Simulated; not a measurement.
## Mo2N: the effect of Hubbard term

Crystal: Mo2N.

```
Mo N
1.0
     1.44078    0.83184    5.00210
    -1.44078    0.83184    5.00210
     0.00000   -1.66367    5.00210
Mo N
2 1
Direct
  0.75711 0.75711 0.75711
  0.24289 0.24289 0.24289
  0.00000 0.00000 0.00000
```

The cell comes from a database or a generator and needn't be the stable form of this composition.

Alike in all runs:

```yaml
Program: an electronic-structure code
Task: density of states
Functional: PBEsol
Potentials_or_basis: all-electron LAPW, scalar-relativistic
Cutoff: 311 eV
Density_cutoff: 1243 eV
Basis_error_allowed: 0.002 eV/atom
k_mesh: 11 × 11 × 11
Occupations: fermi-dirac, width 0.05 eV
Spin: no spin polarisation
```

Q: One run gave: pressure -6.2 GPa; largest force 0.23 eV/Å. Which Hubbard term did it use?
A. none
B. Mo d U = 8 eV
C. Mo d U = 6 eV
D. Mo d U = 4 eV
E. Mo d U = 2 eV

A: D.

```csv
Hubbard term,pressure (GPa),largest force (eV/Å)
none,-7.0,0.28
Mo d U = 2 eV,-6.9,0.23
Mo d U = 4 eV,-6.2,0.23
Mo d U = 6 eV,-4.7,0.26
Mo d U = 8 eV,-0.9,0.46
```

Caveats: U is the effective U less J, on atomic orbitals that reach past the spheres (some runs); U without spin polarisation on a metal has little footing (some runs).

Not every run made on this cell is shown here.

Timing: 5 timed runs behind this (inputs of 3 atoms) took 40 to 59 s of wall time each (median 48 s), on 2 threads of Arm Neoverse V1. Launch command: `dft run input.yaml --threads 2 --pin off --max-ram 8192MiB --backend cpu --events-out ev --progress --plain --runs-dir out`. The hosts were shared with other jobs. The program was a development build.
